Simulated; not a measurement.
InRh under changes of volume

One of the cells (16.323 Å³/atom); the others are scaled copies at fixed shape and fractional positions:

```
In Rh
1.0
     3.19600    0.00000    0.00000
     0.00000    3.19600    0.00000
     0.00000    0.00000    3.19600
In Rh
1 1
Direct
  0.50000 0.50000 0.50000
  0.00000 0.00000 0.00000
```

```yaml
Program: an electronic-structure code
Functional: PBEsol
Potentials_or_basis: built-in PAW
Cutoff: "420 eV (not typed: the program's choice for these potentials)"
k_mesh: 8 × 8 × 8
Occupations: fermi-dirac, width 0.05 eV
Spin: no spin polarisation
```

```tsv
volume (Å³/atom)	energy over the lowest point (meV/atom)	pressure (GPa)
15.343	?	?
15.670	10.15	6.5
15.996	1.20	2.4
16.323	0.00	-1.2
16.649	5.72	-4.3
16.976	17.52	-7.1
17.302	34.64	-9.6
```

Question: What does the run at 15.343 Å³/atom give?

Answer: Energy over the lowest point 27.88 meV/atom; pressure 11.1 GPa.

Worked out: A Birch-Murnaghan fit of order 3 (a polynomial in V^(-2/3)) to the other rows has its minimum at 16.21 Å³/atom with B0 = V·E''(V) = 175 GPa and B' = 5.2. It gives 27.99 meV/atom at 15.343 Å³/atom, against the run's 27.88, and -dE/dV = 11.1 GPa, against 11.1.

Energies are extrapolated to zero smearing.

Caveats: the PAW data sets come from PBE, with cores solved anew for the run's functional, which leaves a small shift of forces and pressure.

Cost: 7 timed runs behind this (PBEsol single point; inputs of 2 atoms) took 1.4 to 2.1 s of wall time each (median 1.5 s), on one thread of Intel Xeon at 2.3 GHz. Launch command: `dft run input.yaml --threads 1 --pin off --max-ram 3584MiB --backend cpu --events-out ev --progress --plain --runs-dir out`. The hosts were shared with other jobs. The program was a development build.
